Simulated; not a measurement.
## Bands of NaYbSe2

```
Na Yb Se
1.0
     2.02840    1.17110    6.92400
    -2.02840    1.17110    6.92400
     0.00000   -2.34219    6.92400
Na Yb Se
1 1 2
Direct
  0.00000 0.00000 0.00000
  0.50000 0.50000 0.50000
  0.24238 0.24238 0.24238
  0.75762 0.75762 0.75762
```

Atom numbers follow the list: Na1, Yb2, Se3, Se4.

Structure: COD 8100306, as refined from experiment and not relaxed.

Semilocal functionals without a Hubbard term describe localised f shells poorly; where the shell is localised, the real material differs.

Spin–orbit coupling is left out, though it moves levels of the heavy atoms by tenths of an eV or more.

Theory: DFT, PBE, all-electron LAPW, scalar-relativistic.

Numerical set-up: a Γ-centred 11×11×11 k mesh, Fermi–Dirac smearing of 0.03 eV, basis error target 1 meV/atom, no spin polarisation.

Points in fractions of the reciprocal vectors of this cell: Γ (0, 0, 0), T (0.5, 0.5, 0.5), H2 (0.814, 0.186, 0.5), H0 (0.5, -0.186, 0.186), L (0.5, 0, 0), S0 (0.343, -0.343, 0), S2 (0.657, 0, 0.343), F (0.5, 0, 0.5). The path joins them by straight lines in the order Γ–T–H2–H0–L–Γ–S0–S2–F; legs that retrace an earlier one aren't tabulated. Energies are in eV from the Fermi level.

(1) List the levels at Γ between -14 and 6.5 eV.

(2) List the levels at F between -14 and 6.5 eV.

(3) List the levels at H0 between -14 and 6.5 eV.

(4) What is the band gap?

Results:

(1) -12.16, -11.31, -3.57, -1.31 (×2), -0.87, -0.75 (×2), -0.31 (×2), -0.30, -0.27, 0.36, 0.51 (×2), 3.33, 4.22 (×2), 4.32, 5.08, 6.45 (×2).

(2) -11.44, -11.26, -3.63, -2.58, -1.24, -1.22, -1.22, -1.11, -0.39, -0.37, -0.36, -0.32, -0.23, -0.12, -0.08, 2.59, 4.57, 4.79, 6.34, 6.36.

(3) -11.31, -11.29, -2.88, -2.61, -2.25, -1.74, -1.34, -1.14, -0.38 (×2), -0.36, -0.33, -0.25 (×2), -0.23, 4.23, 4.62, 5.52, 5.92.

(4) none: with an odd electron count and no spin polarisation the bands can't all be full, a metal in this set-up (spin order or a larger cell could open a gap).

Run time: the run behind this (4 atoms in its input) took 2.2 min (wall time) on one thread (processor not recorded). The program was a development build.
